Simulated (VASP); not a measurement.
**BW under changes of volume**

One of the cells (10.584 Å³/atom); the others are scaled copies at fixed shape and fractional positions:

```
W B
1.0
     1.59138   -4.26920    0.00000
     1.59138    4.26920    0.00000
     0.00000    0.00000    3.11562
W B
2 2
Direct
  0.14461 0.85539 0.25000
  0.85539 0.14461 0.75000
  0.43898 0.56102 0.25000
  0.56102 0.43898 0.75000
```

The cell comes from a database or a generator and needn't be the stable form of this composition.

* Program: VASP 6.6.1
* Functional: PBE
* Potentials or basis: VASP PAW PBE potentials, release 64 (W_sv, B)
* Cutoff: 520 eV
* k mesh: 9 × 9 × 9
* Occupations: fermi-dirac, width 0.05 eV
* Spin: no spin polarisation

```tsv
volume (Å³/atom)	energy over the lowest point (meV/atom)	pressure (GPa)	largest force (eV/Å)
9.754	?	?	?
9.961	33.32	20.6	0.156
10.169	12.14	12.1	0.093
10.584	0.00	-2.4	0.023
10.791	7.11	-8.6	0.075
10.999	21.88	-14.2	0.125
```

Task: What does the run at 9.754 Å³/atom give?

Result: Energy over the lowest point 66.04 meV/atom; pressure 29.9 GPa; largest force 0.224 eV/Å.

Worked out: A Birch-Murnaghan fit of order 3 (a polynomial in V^(-2/3)) to the other rows has its minimum at 10.51 Å³/atom with B0 = V·E''(V) = 343 GPa and B' = 4.1 at fixed shape and positions, which overstates the stiffness. It gives 65.88 meV/atom at 9.754 Å³/atom, against the run's 66.04, and -dE/dV = 29.9 GPa, against 29.9.

Energies are extrapolated to zero smearing.

Time and hardware: 6 timed runs behind this (PBE equation of state; inputs of 4 atoms) needed 93 s to 2 min of wall time each (median 1.8 min), on one MPI rank of Intel Xeon Platinum 8488C (Sapphire Rapids). Launch command: `mpirun -np 1 vasp_std > vasp.out`. The hosts were shared, so the times are rough.
